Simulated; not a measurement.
# LaF3 (I4/mmm): a single-point run

Wanted: a converged single-point run for LaF3 (I4/mmm), and a check of what comes out. The structure is shown as the input types it.

A COD entry behind a cell of this session may itself be a prediction, so a difference from it is no test against experiment.

Computed with an electronic-structure code (DFT PBE, scalar-relativistic, plane waves, PAW, unless a step's input says otherwise).

2 further runs of the same task are left out: 2 that didn't finish.

## 1. The structure to begin with

It takes space group I4/mmm (No. 139, tetragonal). The conventional cell has a = 3.887 Å, b = 3.887 Å, c = 6.676 Å, α = 90.00°, β = 90.00°, γ = 90.00°. La (site symmetry 4/mmm) has 12 F at 2.56 to 2.75 Å as nearest neighbours. F (site symmetry -4m2) is surrounded by 4 La at 2.56 Å and 4 F at 2.56 Å. F (site symmetry 4/mmm) is surrounded by 8 F at 2.56 Å and 4 La at 2.75 Å.

As a file:

```
CELL_PARAMETERS angstrom
-1.94359 1.94359 3.33809
1.94359 -1.94359 3.33809
1.94359 1.94359 -3.33809
ATOMIC_POSITIONS crystal
La 0.00000 0.00000 0.00000
F 0.25000 0.75000 0.50000
F 0.75000 0.25000 0.50000
F 0.50000 0.50000 0.00000
```

## 2. Running it

Input file input.yaml:

```yaml
crystal:
  lattice:
    - [-1.9435899665, 1.9435899665, 3.3380892763]
    - [1.9435899665, -1.9435899665, 3.3380892763]
    - [1.9435899665, 1.9435899665, -3.3380892763]
  atoms:
    - { symbol: La, position: [0.0, 0.0, 0.0] }
    - { symbol: F, position: [0.25, 0.75, 0.5] }
    - { symbol: F, position: [0.75, 0.25, 0.5] }
    - { symbol: F, position: [0.5, 0.5, 0.0] }
basis:
  ecutwfc: "120 eV"
  ecutrho_ratio: 4
kpoints:
  mp_grid: { grid: [12, 12, 12] }
hamiltonian:
  xc: pbe
  pseudopotentials: { paw: { folder: soft_1 } }
scf:
  occupations: { method: gaussian, width: 0.05 }
  max_iter: 100
output:
  forces: true
  stress: true
```

The run is started by

```
$ dft run input.yaml --threads 2 --pin off --max-ram 3072MiB --backend cpu --events-out ev --progress --plain --runs-dir out
```

Q: Will this input give a usable result? If not, why, and what should change?

The program finished normally, with warnings (cutoff below recommended). Its log warns: «basis.ecutwfc = 120 eV is below the records' recommended 420 eV ...»

In the input, basis.ecutwfc is 120 eV. The cutoff lies far under what these potentials need. The potentials' recommended cutoff is 420 eV.

The test: set basis.ecutwfc to 420.

One of the runs behind this, the PBE single point (4 atoms in its input), took 53 s of wall time on 2 threads of Arm Neoverse N1, with a peak memory of 0.63 GiB. The host was shared, so the time is rough. The program was a development build.
